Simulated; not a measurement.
## Ti5Si3 at a changed volume: Electric field gradients

The cell is a structure deposited in the COD, relaxed with PBE at fixed cell and then changed (volume scaled by 0.96, ions relaxed).

```
Ti Si
1.0
     7.36411    0.00000    0.00000
    -3.68205    6.37751    0.00000
     0.00000    0.00000    5.09223
Ti Si
10 6
Direct
  0.33333 0.66667 0.00000
  0.66667 0.33333 0.50000
  0.66667 0.33333 0.00000
  0.33333 0.66667 0.50000
  0.24853 0.00000 0.25000
  0.24853 0.24853 0.75000
  0.00000 0.24853 0.25000
  0.75147 0.00000 0.75000
  0.75147 0.75147 0.25000
  0.00000 0.75147 0.75000
  0.60718 0.00000 0.25000
  0.60718 0.60718 0.75000
  0.00000 0.60718 0.25000
  0.39282 0.00000 0.75000
  0.39282 0.39282 0.25000
  0.00000 0.39282 0.75000
```

Atoms are numbered from 1 in the order listed; like atoms form one site, named after its first atom.

All values are calculated (DFT, PBE, plane waves and PAW, scalar-relativistic, 420 eV cutoff, Γ-centred 6×6×7 k-points, Fermi–Dirac smearing 0.05 eV), not measured.

C_Q = eQV_zz/h, which is 24.18 MHz for Q = 1 b and V_zz = 10²¹ V/m²; η = (V_xx − V_yy)/V_zz.

⁴⁷Ti: I = 5/2, Q = 302.0 mb. Q values from Pyykkö, Mol. Phys. 116, 1328 (2018).

Task: Which values are expected at the nuclei?

Result: 

| site | atoms (order as listed) | first shell | V_xx, V_yy, V_zz (10²¹ V/m²) | η | C_Q (MHz) |
| --- | --- | --- | --- | --- | --- |
| Ti1 | 1, 2, 3, 4 | 8 Ti at 2.55–3.09 Å, 6 Si at 2.60 Å | 0.50, 0.50, -0.99 | 0.00 | -7.26 |
| Ti5 | 5, 6, 7, 8, 9, 10 | 5 Si at 2.53–2.76 Å, 10 Ti at 3.09–3.17 Å | 1.47, 2.37, -3.84 | 0.24 | -28.1 |
| Si | 11, 12, 13, 14, 15, 16 | 9 Ti at 2.53–2.76 Å, 2 Si at 3.00 Å | -0.58, -2.85, 3.43 | 0.66 | – |

An axis of threefold or higher order runs through Ti1, so V_zz lies along it and η is zero.

Si has no stable isotope with a ground-state quadrupole moment in the table, so no C_Q is given.

With no gap above 0.1 eV, as in a metal, the gradients converge slowly in k; expect changes of a tenth or more on a denser mesh. At this changed cell the PBE pressure is 6 GPa.

Time and hardware: the run behind this (16 atoms in its input) took 13 s of wall time on 4 threads of AMD EPYC 9R45 (Zen 5), with a peak memory of 1.2 GiB. The command was `dft run input.yaml --threads 4 --pin off --max-ram 8192MiB --backend cpu --events-out ev --progress --plain --runs-dir out`. The host was shared, so the time is rough. The program was a development build.
